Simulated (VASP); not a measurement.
Here is a VASP 6.6.1 calculation.

The input INCAR:

```
SYSTEM = Cs2SnBr6
  PREC = Accurate
  ENCUT = 600
  EDIFF = 1E-7
  ISMEAR = 0
  SIGMA = 0.02
  LREAL = .FALSE.
  LASPH = .TRUE.
  NELM = 100
  ALGO = Fast
  ISIF = 3
  LWAVE = .FALSE.
  LCHARG = .FALSE.
  GGA = PS
  IVDW = 12
  IBRION = 2
  NSW = 100
  EDIFFG = -0.002
```

The input KPOINTS:

```
regular mesh
0
G
  4 4 4
  0 0 0
```

The input POSCAR:

```
Cs2SnBr6
1.0
    0.0000000000      5.4931416073      5.4931416073
    5.4931416073      0.0000000000      5.4931416073
    5.4931416073      5.4931416073      0.0000000000
Cs Sn Br
2 1 6
Direct
    0.7500000000      0.7500000000      0.7500000000
    0.2500000000      0.2500000000      0.2500000000
    0.0000000000      0.0000000000      0.0000000000
    0.2393516100      0.2393516100      0.7606483900
    0.7606483900      0.7606483900      0.2393516100
    0.7606483900      0.2393516100      0.2393516100
    0.2393516100      0.7606483900      0.2393516100
    0.2393516100      0.7606483900      0.7606483900
    0.7606483900      0.2393516100      0.7606483900
```

Potentials or basis: VASP PAW PBE potentials, release 64 (Cs_sv, Sn_d, Br).

Command:

```sh
$ cat potpaw_PBE.64/Cs_sv/POTCAR potpaw_PBE.64/Sn_d/POTCAR potpaw_PBE.64/Br/POTCAR > POTCAR
$ mpirun -np 1 vasp_std > vasp.out
```

(1) Predict the relaxed cell.

(2) What does it give for the space group after relaxing (to 0.05 Å)?

(3) Estimate the band gap on the k mesh.

## Answers

(1) a = 7.432 Å, b = 7.432 Å, c = 7.432 Å, α = 60.00°, β = 60.00°, γ = 60.00°.

(2) Fm-3m (No. 225).

(3) 1.02 eV, direct.

Caveat: spin-orbit coupling is left out, which moves the levels of the heavy elements.

Time and hardware: the PBEsol+D3(BJ) cell relaxation behind this (9 atoms in its input) took 17 min on one MPI rank of Intel Xeon 6975P-C (Granite Rapids). The host was shared with other jobs, which can slow a run.
